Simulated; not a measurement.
The system is I.

```
I
1.0
     0.00000    2.36560    3.90984
     2.19225    0.00000    3.90984
     2.19225    2.36560    0.00000
I
1
Direct
  0.00000 0.00000 0.00000
```

| Quantity | Value |
| --- | --- |
| Program | unnamed code |
| Task | relaxation of cell and atoms |
| Functional | PBEsol |
| Dispersion | D3(BJ) |
| Potentials or basis | built-in PAW |
| Cutoff | 420 eV (not typed: the program's choice for these potentials) |
| k mesh | 9 × 9 × 9 |
| Occupations | fermi-dirac, width 0.05 eV |
| Spin | no spin polarisation |

At the start: volume 40.55 Å³/atom.

Problem. Where does the relaxation end?

Solution. It ends after 9 steps and the volume is 33.79 Å³/atom (-16.7 %); space group I4/mmm (No. 139, to 0.05 Å).

Step by step:
| step | energy change (eV) | largest force (eV/Å) | volume (Å³) |
| --- | --- | --- | --- |
| 1 | 0.0000 | 0.0000 | 40.55 |
| 2 | -0.0354 | 0.0000 | 37.22 |
| 3 | -0.0488 | 0.0000 | 34.77 |
| 4 | -0.0527 | 0.0000 | 33.33 |
| 5 | -0.0545 | 0.0000 | 33.70 |
| 6 | -0.0548 | 0.0000 | 33.89 |
| 7 | -0.0549 | 0.0000 | 33.85 |
| 8 | -0.0550 | 0.0000 | 33.79 |
| 9 | -0.0542 | 0.0000 | 33.79 |

Final structure:
```cif
data_structure
_symmetry_space_group_name_H-M 'P 1'
_symmetry_Int_Tables_number 1
_cell_length_a 4.0843
_cell_length_b 4.0819
_cell_length_c 3.1405
_cell_angle_alpha 67.422
_cell_angle_beta 67.342
_cell_angle_gamma 45.235
_cell_volume 33.79
loop_
_atom_site_label
_atom_site_type_symbol
_atom_site_fract_x
_atom_site_fract_y
_atom_site_fract_z
_atom_site_occupancy
I1 I 0.00000 0.00000 0.00000 1
```

Caveat: the volume moved by over 15 %; the plane-wave basis is chosen anew once the cell has moved, so the energies of steps on either side of that aren't comparable; the PAW data sets come from PBE, with cores solved anew for the run's functional, which leaves a small shift of forces and pressure.

The PBEsol+D3(BJ) cell relaxation behind this took 10 s of wall time on 2 threads of Intel Xeon at 2.7 GHz, with a peak memory of 0.4 GiB. Launch command: `dft run input.yaml --threads 2 --pin off --max-ram 5632MiB --backend cpu --events-out ev --progress --plain --runs-dir out`. The host was shared with other jobs. The program was a development build.
